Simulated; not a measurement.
# Does Al3InP4 in P-43m form from AlP and InP?

Plane-wave DFT with scalar-relativistic PAW potentials, cutoff 420 eV, Γ-centred meshes chosen by cell and gap, Gaussian smearing with energies taken to zero width. Every cell was relaxed (cell and atoms) in a run of its own, within the symmetry of its start. Functional: PBEsol.

The ternary relaxed to P-43m, 8 atoms in the computed cell, a = 5.566 Å; sites (symmetry × multiplicity) Al -42.m × 3, In -43m × 1, P .3m × 4.

Total energies hold large constants for each element; a whole number of eV per atom of each element is taken off below, which cancels in a balanced reaction.

```csv
compound,lowest structure computed,structures tried,V (Å³/atom),gap on mesh (eV),"E (eV per formula unit, common shift removed)"
Al3InP4,P-43m,1,21.55,1.64,-3.0038
AlP,F-43m,2,20.47,1.45,-0.7345
InP,F-43m,3,25.39,0.57,-0.8670
```

**Question.** Balance the reaction and work out its energy at 0 K.

**Answer.** The balance is 3 AlP + InP → Al3InP4. ΔE = 0.067 eV per formula unit, 8.3 meV/atom, and the volume changes by -0.7 %. This form of the ternary lies above these binaries, so at 0 K it is at best metastable, by at least this much: a few tens of meV per atom are within reach of entropy at synthesis temperatures (k_BT is 86 meV at 1000 K), though mixing entropy favours a disordered solid solution, not this ordered cell. Against the elements it is bound by 0.48 eV/atom, many times the size of this reaction energy: the binaries together are bound more strongly still, and stability is decided by the small difference. A lower form of a binary that wasn't tried would raise the value, and a lower form of the ternary would lower it.

Cost: 6 timed runs behind this took 0.42 to 41 s of wall time each (median 5.3 s), on 1 to 4 threads of various Arm Neoverse and Intel Xeon processors (where recorded). Some hosts were shared, so the times are rough. The program was a development build.
